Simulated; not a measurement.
Crystal: GdPd3.

```
Gd Pd
1.0
     4.08000    0.00000    0.00000
     0.00000    4.08000    0.00000
     0.00000    0.00000    4.08000
Gd Pd
1 3
Cartesian
  0.0000 0.0000 0.0000
  2.0400 2.0400 0.0000
  2.0400 0.0000 2.0400
  0.0000 2.0400 2.0400
```

Base run:

| Quantity | Value |
| --- | --- |
| Program | unnamed code |
| Functional | RPBE |
| Potentials or basis | built-in PAW |
| Cutoff | 420 eV (not typed: the program's choice for these potentials) |
| k mesh | 7 × 7 × 7 |
| Occupations | fermi-dirac, width 0.05 eV |
| Spin | collinear spin, ferromagnetic start |
| Starting moments | [7.0, 0.0, 0.0, 0.0] μB |

Its results: band gap on the k mesh none (metal or under the smearing width); pressure 10.7 GPa; net moment 7.04 μB per cell; site moments Gd +6.93; Pd +0.01 μB.

The run is repeated on the same cell with these changes: functional from RPBE to PBE; k mesh from 7 × 7 × 7 to 5 × 5 × 5. What comes out?

Band gap on the k mesh none (metal or under the smearing width); pressure 6.7 GPa; net moment 7.11 μB per cell; site moments Gd +6.94; Pd +0.01 μB.

Several settings changed at once, so the effect can't be laid on one alone.

Caveats: spin-orbit coupling is left out, which moves the levels of the heavy elements; without U or exact exchange the f levels are misplaced, which can close gaps and shift moments and volumes; the PAW data sets come from PBE, with cores solved anew for the run's functional, which leaves a small shift of forces and pressure (some runs).

Wall time of the runs with 4 atoms in the input: PBE single point, 4.2 s; RPBE band structure, 14 s. They ran on 2 threads of Arm Neoverse V1. Launch command: `dft run input.yaml --threads 2 --pin off --max-ram 5120MiB --backend cpu --events-out ev --progress --plain --runs-dir out`. Each time covers all that its run computed. The hosts were shared with other jobs. The program was a development build.
